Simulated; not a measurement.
# KNbO3: the cost of one run

Computed with an electronic-structure code (DFT PBE, scalar-relativistic, plane waves, PAW, unless a step's input says otherwise).

**1. The structure to begin with**

The structure is cubic, space group Pm-3m (No. 221). The conventional cell has a = 4.026 Å, b = 4.026 Å, c = 4.026 Å, α = 90.00°, β = 90.00°, γ = 90.00°. K (site symmetry m-3m) is surrounded by 12 O at 2.85 Å. Nb (site symmetry m-3m) is surrounded by 6 O at 2.01 Å. O (site symmetry 4/mmm) has 2 Nb at 2.01 Å and 4 K at 2.85 Å as nearest neighbours.

Structure file:

```
K Nb O
1.0
     4.02650    0.00000    0.00000
     0.00000    4.02650    0.00000
     0.00000    0.00000    4.02650
K Nb O
1 1 3
Direct
  0.00000 0.00000 0.00000
  0.50000 0.50000 0.50000
  0.00000 0.50000 0.50000
  0.50000 0.00000 0.50000
  0.50000 0.50000 0.00000
```

It goes back to an entry of the Materials Project.

This cell was relaxed beforehand with the same method: volume 13.06 Å³/atom, gap on the mesh 1.53 eV.

**2. The reference cell**

Reference values: F = -7797.5268 eV; pressure -0.01 GPa; largest force 0.000 eV/Å; gap on the mesh 1.53 eV. It was computed beforehand with the settings of the runs below.

**3. Relaxing from the mode frozen in at +0.15 Å**

The input, input.yaml:

```yaml
crystal:
  lattice:
    - [4.0264980585, 0.0, 0.0]
    - [0.0, 4.0264980585, 0.0]
    - [0.0, 0.0, 4.0264980585]
  atoms:
    - { symbol: K, position: [0.0, 0.0, 0.0013100319] }
    - { symbol: Nb, position: [0.5, 0.5, 0.4850472473] }
    - { symbol: O, position: [0.0, 0.5, 0.5231880668] }
    - { symbol: O, position: [0.5, 0.0, 0.5231880668] }
    - { symbol: O, position: [0.5, 0.5, 0.0372532155] }
basis:
  ecutwfc: 420
kpoints:
  mp_grid: { grid: [8, 8, 8] }
hamiltonian:
  xc: pbe
scf:
  occupations: { method: gaussian, width: 0.05 }
output:
  forces: true
  stress: true
  eigenvalues: true
relax:
  adjacent_minimum: "off"
  f_tol: 0.01
  max_steps: 60
```

Launch:

```console
$ dft run input.yaml --threads 2 --pin off --max-ram 5120MiB --backend cpu --events-out ev --progress --plain --runs-dir out
```

Q: Estimate wall time and peak memory on 2 threads of Arm Neoverse V2, shared host.

About 40 s, with a peak of 0.44 GiB.
